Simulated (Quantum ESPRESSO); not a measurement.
# GaSe (R3m) in Quantum ESPRESSO: band structure with PBEsol

Aim: the band structure of GaSe with PBEsol.

Everything below comes from runs of Quantum ESPRESSO 7.5. Logs are shortened: lines on timing, memory, paths and dates and some standing lists are left out, and cuts for length are marked.

### Step 1. The structure

Symmetry: R3m, No. 160, trigonal system. The conventional cell has a = 3.774 Å, b = 3.774 Å, c = 26.114 Å, α = 90.00°, β = 90.00°, γ = 120.00°. Se (site symmetry 3m) is surrounded by 3 Ga at 2.47 Å. Se (site symmetry 3m) has 3 Ga at 2.47 Å as nearest neighbours. Around Ga (site symmetry 3m) lie 1 Ga at 2.44 Å and 3 Se at 2.47 Å. Ga (site symmetry 3m) is surrounded by 1 Ga at 2.44 Å and 3 Se at 2.47 Å.

Measurements of this composition are mostly on another form, of space group No. 187.

### Step 2. Band structure, PBEsol

File pw.in:

```
&CONTROL
  calculation = 'scf'
  prefix = 'pwscf'
  outdir = './tmp'
  pseudo_dir = './pseudo'
  tprnfor = .true.
  tstress = .true.
  disk_io = 'low'
/
&SYSTEM
  ibrav = 0
  celldm(1) = 8
  nat = 4
  ntyp = 2
  ecutwfc = 56
  ecutrho = 448
  nbnd = 34
  occupations = 'smearing'
  smearing = 'fd'
  degauss = 0.00367493
/
&ELECTRONS
  conv_thr = 8d-10
  electron_maxstep = 120
  mixing_beta = 0.5
/
ATOMIC_SPECIES
Se    78.9710 se_pbesol_v1.uspp.F.UPF
Ga    69.7230 ga_pbesol_v1.4.uspp.F.UPF
CELL_PARAMETERS alat
  0.4457604717094   0.2573599283359   2.0561870508242
 -0.4457604717094   0.2573599283359   2.0561870508242
  0.0000000000000  -0.5147198566718   2.0561870508242
ATOMIC_POSITIONS crystal
Se     0.5759746700    0.5759746700    0.5759746700
Se     0.7576723700    0.7576723700    0.7576723700
Ga     0.9535395200    0.9535395200    0.9535395200
Ga     0.0468134400    0.0468134400    0.0468134400
K_POINTS automatic
8 8 8 0 0 0
```

File bands.in:

```
&CONTROL
  calculation = 'bands'
  prefix = 'pwscf'
  outdir = './tmp'
  pseudo_dir = './pseudo'
  disk_io = 'low'
  verbosity = 'high'
/
&SYSTEM
  ibrav = 0
  celldm(1) = 8
  nat = 4
  ntyp = 2
  ecutwfc = 56
  ecutrho = 448
  nbnd = 34
  occupations = 'smearing'
  smearing = 'fd'
  degauss = 0.00367493
/
&ELECTRONS
  conv_thr = 1d-08
  electron_maxstep = 120
  mixing_beta = 0.5
  diago_full_acc = .true.
  startingwfc = 'random'
/
ATOMIC_SPECIES
Se    78.9710 se_pbesol_v1.uspp.F.UPF
Ga    69.7230 ga_pbesol_v1.4.uspp.F.UPF
CELL_PARAMETERS alat
  0.4457604717094   0.2573599283359   2.0561870508242
 -0.4457604717094   0.2573599283359   2.0561870508242
  0.0000000000000  -0.5147198566718   2.0561870508242
ATOMIC_POSITIONS crystal
Se     0.5759746700    0.5759746700    0.5759746700
Se     0.7576723700    0.7576723700    0.7576723700
Ga     0.9535395200    0.9535395200    0.9535395200
Ga     0.0468134400    0.0468134400    0.0468134400
K_POINTS crystal
60
 0.0000000000  0.0000000000  0.0000000000 1
 0.0555555556  0.0000000000  0.0000000000 1
 0.1111111111  0.0000000000  0.0000000000 1
 0.1666666667  0.0000000000  0.0000000000 1
 0.2222222222  0.0000000000  0.0000000000 1
 0.2777777778  0.0000000000  0.0000000000 1
 0.3333333333  0.0000000000  0.0000000000 1
 0.3888888889  0.0000000000  0.0000000000 1
 0.4444444444  0.0000000000  0.0000000000 1
 0.5000000000  0.0000000000  0.0000000000 1
 0.5000000000  0.0354221261 -0.0354221261 1
 0.5000000000  0.0708442522 -0.0708442522 1
 0.5000000000  0.1062663782 -0.1062663782 1
 0.5000000000  0.1416885043 -0.1416885043 1
 0.5000000000  0.1771106304 -0.1771106304 1
 0.8228893696  0.5000000000  0.1771106304 1
 0.7906004326  0.5000000000  0.2093995674 1
 0.7583114957  0.5000000000  0.2416885043 1
 0.7260225587  0.5000000000  0.2739774413 1
 0.6937336218  0.5000000000  0.3062663782 1
 0.6614446848  0.5000000000  0.3385553152 1
 0.6291557478  0.5000000000  0.3708442522 1
 0.5968668109  0.5000000000  0.4031331891 1
 0.5645778739  0.5000000000  0.4354221261 1
 0.5322889370  0.5000000000  0.4677110630 1
 0.5000000000  0.5000000000  0.5000000000 1
 0.3333333333  0.3333333333  0.3333333333 1
 0.1666666667  0.1666666667  0.1666666667 1
 0.0000000000  0.0000000000  0.0000000000 1
 0.0307777559  0.0000000000 -0.0307777559 1
 0.0615555119  0.0000000000 -0.0615555119 1
 0.0923332678  0.0000000000 -0.0923332678 1
 0.1231110237  0.0000000000 -0.1231110237 1
 0.1538887796  0.0000000000 -0.1538887796 1
 0.1846665356  0.0000000000 -0.1846665356 1
 0.2154442915  0.0000000000 -0.2154442915 1
 0.2462220474  0.0000000000 -0.2462220474 1
 0.2769998033  0.0000000000 -0.2769998033 1
 0.3077775593  0.0000000000 -0.3077775593 1
 0.3385553152  0.0000000000 -0.3385553152 1
 0.6614446848  0.3385553152  0.0000000000 1
 0.6291557478  0.3708442522  0.0000000000 1
 0.5968668109  0.4031331891  0.0000000000 1
 0.5645778739  0.4354221261  0.0000000000 1
 0.5322889370  0.4677110630  0.0000000000 1
 0.5000000000  0.5000000000  0.0000000000 1
 0.6614446848  0.6614446848  0.1771106304 1
 0.6453002163  0.6453002163  0.2093995674 1
 0.6291557478  0.6291557478  0.2416885043 1
 0.6130112794  0.6130112794  0.2739774413 1
 0.5968668109  0.5968668109  0.3062663782 1
 0.5807223424  0.5807223424  0.3385553152 1
 0.5645778739  0.5645778739  0.3708442522 1
 0.5484334054  0.5484334054  0.4031331891 1
 0.5322889370  0.5322889370  0.4354221261 1
 0.5161444685  0.5161444685  0.4677110630 1
 0.5000000000  0.5000000000  0.5000000000 1
 0.5000000000  0.0000000000  0.0000000000 1
 0.6614446848  0.1692776576  0.1692776576 1
 0.8228893696  0.3385553152  0.3385553152 1
```

Potentials or basis: GBRV 1.5 PBEsol.

The run is started by

```sh
OMP_NUM_THREADS=1 mpirun -n 2 pw.x -nk 2 -in pw.in > pw.out
OMP_NUM_THREADS=1 mpirun -n 2 pw.x -nk 2 -in bands.in > bands.out
```

pw.out:

```text
This program is part of the open-source Quantum ESPRESSO suite
     for quantum simulation of materials; please cite
         "P. Giannozzi et al., J. Phys.:Condens. Matter 21 395502 (2009);
         "P. Giannozzi et al., J. Phys.:Condens. Matter 29 465901 (2017);
         "P. Giannozzi et al., J. Chem. Phys. 152 154105 (2020);
     in publications or presentations arising from this work. More details at

     Message from routine setup:
     using ibrav=0 with symmetry is DISCOURAGED, use correct ibrav instead

     K-points division:     npool     =       2
     Subspace diagonalization in iterative solution of the eigenvalue problem:
     a serial algorithm will be used

     G-vector sticks info
     --------------------
     sticks:   dense  smooth     PW     G-vecs:    dense   smooth      PW
     Sum        4207    2091    665               115905    40843    7243

     Using Slab Decomposition

     bravais-lattice index     =            0
     lattice parameter (alat)  =       8.0000  a.u.
     unit-cell volume          =     724.6467 (a.u.)^3
     number of atoms/cell      =            4
     number of atomic types    =            2
     number of electrons       =        50.00
     number of Kohn-Sham states=           34
     kinetic-energy cutoff     =      56.0000  Ry
     charge density cutoff     =     448.0000  Ry
     scf convergence threshold =      8.0E-10
     mixing beta               =       0.5000
     number of iterations used =            8  plain     mixing
     Exchange-correlation= SLA  PW   PSX  PSC
                           (   1   4  10   8   0   0   0)

     celldm(1)=   8.000000  celldm(2)=   0.000000  celldm(3)=   0.000000
     celldm(4)=   0.000000  celldm(5)=   0.000000  celldm(6)=   0.000000

     crystal axes: (cart. coord. in units of alat)
               a(1) = (   0.445760   0.257360   2.056187 )
               a(2) = (  -0.445760   0.257360   2.056187 )
               a(3) = (   0.000000  -0.514720   2.056187 )

     reciprocal axes: (cart. coord. in units 2 pi/alat)
               b(1) = (  1.121679  0.647601  0.162112 )
               b(2) = ( -1.121679  0.647601  0.162112 )
               b(3) = (  0.000000 -1.295203  0.162112 )

     PseudoPot. # 1 for Se read from file:
     se_pbesol_v1.uspp.F.UPF
     Pseudo is Ultrasoft + core correction, Zval =  6.0
     Generated by new atomic code, or converted to UPF format
     Using radial grid of  877 points,  6 beta functions with:
                l(1) =   0
                l(2) =   0
                l(3) =   1
                l(4) =   1
                l(5) =   2
                l(6) =   2
     Q(r) pseudized with  8 coefficients,  rinner =    1.300   1.300   1.300
                                                       1.300   1.300

     PseudoPot. # 2 for Ga read from file:
     ga_pbesol_v1.4.uspp.F.UPF
     Pseudo is Ultrasoft + core correction, Zval = 19.0
     Generated by new atomic code, or converted to UPF format
     Using radial grid of  871 points,  6 beta functions with:
                l(1) =   0
                l(2) =   0
                l(3) =   1
                l(4) =   1
                l(5) =   2
                l(6) =   2
     Q(r) pseudized with  8 coefficients,  rinner =    1.250   1.250   1.250
                                                       1.250   1.250

     atomic species   valence    mass     pseudopotential
     Se                6.00    78.97100     Se( 1.00)
     Ga               19.00    69.72300     Ga( 1.00)

      6 Sym. Ops. (no inversion) found

   Cartesian axes

     site n.     atom                  positions (alat units)
         1        Se     tau(   1) = (  -0.0000000   0.0000000   3.5529350  )
         2        Se     tau(   2) = (  -0.0000000  -0.0000000   4.6737483  )
         3        Ga     tau(   3) = (   0.0000000   0.0000000   5.8819668  )
         4        Ga     tau(   4) = (   0.0000000  -0.0000000   0.2887716  )

     number of k points=    65  Fermi-Dirac smearing, width (Ry)=  0.0037
                       cart. coord. in units 2pi/alat
        k(    1) = (   0.0000000   0.0000000   0.0000000), wk =   0.0039062
        k(    2) = (   0.0000000  -0.1619004   0.0202640), wk =   0.0234375
        k(    3) = (   0.0000000  -0.3238007   0.0405281), wk =   0.0234375
        k(    4) = (   0.0000000  -0.4857011   0.0607921), wk =   0.0234375
        k(    5) = (  -0.0000000   0.6476015  -0.0810562), wk =   0.0117188
        k(    6) = (  -0.1402098  -0.0809502   0.0405281), wk =   0.0234375
[... 57 lines left out ...]
        k(   64) = (   0.9814688   0.4047509  -0.0810562), wk =   0.0234375
        k(   65) = (  -0.0000000   0.0000000  -0.2431685), wk =   0.0039062

     Dense  grid:   115905 G-vectors     FFT dimensions: ( 120, 120, 120)

     Smooth grid:    40843 G-vectors     FFT dimensions: (  81,  81,  81)

     Initial potential from superposition of free atoms

     starting charge      47.9999, renormalised to      50.0000
     Starting wfcs are   32 randomized atomic wfcs +    2 random wfcs

     Self-consistent Calculation

     iteration #  1     ecut=    56.00 Ry     beta= 0.50
     Davidson diagonalization with overlap
     ethr =  1.00E-02,  avg # of iterations =  5.5

     total energy              =    -912.17396664 Ry
     estimated scf accuracy    <       9.73412783 Ry
[... 71 lines left out ...]
     iteration # 12     ecut=    56.00 Ry     beta= 0.50
     Davidson diagonalization with overlap
     ethr =  4.13E-11,  avg # of iterations =  2.7

     End of self-consistent calculation

          k = 0.0000 0.0000 0.0000 (  5181 PWs)   bands (ev):

   -88.7489 -88.7489 -88.7463 -88.7463 -88.7144 -88.6981  -9.5274  -9.3890
    -9.3890  -9.3210  -9.3210  -9.3185  -9.3185  -9.1922  -9.1712  -9.1712
    -8.5934  -8.3017  -1.3532   1.6970   4.1852   4.1852   4.2958   4.2958
     4.3012   7.0520   7.6573   9.5159   9.5159  10.8951  10.8951  11.7766
    12.0761  14.0569
[... 323 lines left out ...]
   -88.7489 -88.7489 -88.7464 -88.7464 -88.7144 -88.6981  -9.6081  -9.5313
    -9.4848  -9.4000  -9.3277  -9.2943  -9.2804  -9.2051  -9.1905  -9.0560
    -6.9711  -6.8846  -1.8482  -0.8475   1.0328   1.4875   2.5556   3.2891
     3.4047   7.4432   8.0984   9.5210  10.4635  11.0939  11.8982  12.8228
    13.5851  13.8626

          k = 0.7010-0.0810-0.0811 (  5128 PWs)   bands (ev):

   -88.7489 -88.7489 -88.7464 -88.7464 -88.7144 -88.6981  -9.6085  -9.5309
    -9.4848  -9.4000  -9.3277  -9.2943  -9.2804  -9.2050  -9.1905  -9.0560
    -6.9782  -6.8773  -1.8499  -0.8404   1.0485   1.4654   2.4555   3.3306
     3.4834   7.5165   8.1579   9.3109  10.4420  11.0083  11.8576  12.7598
    13.8183  13.9200
[... 171 lines left out ...]
   -88.7489 -88.7489 -88.7463 -88.7463 -88.7144 -88.6981  -9.5271  -9.3889
    -9.3889  -9.3210  -9.3210  -9.3185  -9.3185  -9.1952  -9.1711  -9.1711
    -8.5484  -8.3496  -1.2130   1.2236   4.1630   4.1630   4.3199   4.3199
     5.2133   6.4588   7.6473   9.4981   9.4981  10.9230  10.9230  11.2540
    13.1733  13.5575

     the Fermi energy is     5.8766 ev

!    total energy              =    -916.75772307 Ry
     estimated scf accuracy    <          7.8E-11 Ry
     smearing contrib. (-TS)   =      -0.00000000 Ry
     internal energy E=F+TS    =    -916.75772306 Ry

     The total energy is F=E-TS. E is the sum of the following terms:
     one-electron contribution =   -1012.89962223 Ry
     hartree contribution      =     519.92761371 Ry
     xc contribution           =    -154.78256621 Ry
     ewald contribution        =    -269.00314832 Ry

     convergence has been achieved in  12 iterations

     Forces acting on atoms (cartesian axes, Ry/au):

     atom    1 type  1   force =    -0.00000000   -0.00000000   -0.00250808
     atom    2 type  1   force =     0.00000000   -0.00000000    0.00280103
     atom    3 type  2   force =     0.00000000   -0.00000000    0.00221608
     atom    4 type  2   force =    -0.00000000    0.00000000   -0.00250904

     Total force =     0.005034     Total SCF correction =     0.000060

     Computing stress (Cartesian axis) and pressure

          total   stress  (Ry/bohr**3)                   (kbar)     P=       -5.04
  -0.00004890  -0.00000000   0.00000000           -7.19       -0.00        0.00
  -0.00000000  -0.00004890   0.00000000           -0.00       -7.19        0.00
  -0.00000000  -0.00000000  -0.00000503           -0.00       -0.00       -0.74

=------------------------------------------------------------------------------=
   JOB DONE.
=------------------------------------------------------------------------------=
```

Wall time 12 min (2 MPI ranks of Intel Xeon 6975P-C (Granite Rapids), shared host); peak memory 1 GiB.

Results:

```
Free energy             : -12473.1242 eV
Pressure                : -0.5 GPa
Largest force           : 0.072 eV/Å
Band gap on the k mesh  : 1.25 eV, direct
Band gap along the path : 1.24 eV, indirect (least direct gap 1.25 eV)
```

Forces on the atoms (eV/Å):
```
Se   0.000  0.000 -0.064
Se   0.000  0.000  0.072
Ga   0.000  0.000  0.057
Ga   0.000  0.000 -0.065
```

Levels at the corners of the path, in eV from the valence-band top:
| point | band 21 | band 22 | band 23 | band 24 | band 25 | band 26 | band 27 | band 28 | band 29 | band 30 |
| --- | --- | --- | --- | --- | --- | --- | --- | --- | --- | --- |
| Γ | -1.04 | -1.04 | -0.93 | -0.93 | -0.92 | 1.83 | 2.43 | 4.29 | 4.29 | 5.67 |
| L | -3.53 | -2.37 | -2.15 | -2.07 | -1.74 | 1.68 | 1.99 | 4.03 | 4.09 | 5.03 |
| B1 | -4.35 | -3.93 | -2.55 | -1.98 | -1.83 | 2.12 | 2.99 | 4.29 | 5.15 | 6.39 |
| B | -4.35 | -3.93 | -2.55 | -1.98 | -1.83 | 2.12 | 2.99 | 4.29 | 5.15 | 6.39 |
| Z | -1.06 | -1.06 | -0.90 | -0.90 | -0.01 | 1.24 | 2.42 | 4.28 | 4.28 | 5.70 |
| Γ | -1.04 | -1.04 | -0.93 | -0.93 | -0.92 | 1.83 | 2.43 | 4.29 | 4.29 | 5.67 |
| X | -4.35 | -3.94 | -2.55 | -1.99 | -1.81 | 2.12 | 2.98 | 4.29 | 5.13 | 6.40 |
| Q | -4.35 | -3.94 | -2.55 | -1.99 | -1.81 | 2.12 | 2.98 | 4.29 | 5.13 | 6.40 |
| F | -3.44 | -2.41 | -2.23 | -2.10 | -1.65 | 1.65 | 1.99 | 3.81 | 4.08 | 4.88 |
| P1 | -3.46 | -2.40 | -2.21 | -2.11 | -1.69 | 1.74 | 1.93 | 3.84 | 4.14 | 4.92 |
| Z | -1.06 | -1.06 | -0.90 | -0.90 | -0.01 | 1.24 | 2.42 | 4.28 | 4.28 | 5.70 |
| L | -3.53 | -2.37 | -2.15 | -2.07 | -1.74 | 1.68 | 1.99 | 4.03 | 4.09 | 5.03 |
| P | -3.46 | -2.40 | -2.21 | -2.11 | -1.69 | 1.74 | 1.93 | 3.84 | 4.14 | 4.92 |

### Step 3. For comparison

An earlier run on the cell as given: functional PBEsol; potentials or basis GBRV 1.5 PBEsol; cutoff 762 eV; density cutoff 6095 eV; k mesh 8 × 8 × 8; occupations fermi-dirac, width 0.05 eV; no spin polarisation.

- Pressure: -0.5 GPa
- Largest force: 0.072 eV/Å
- Band gap on the k mesh: 1.25 eV, direct
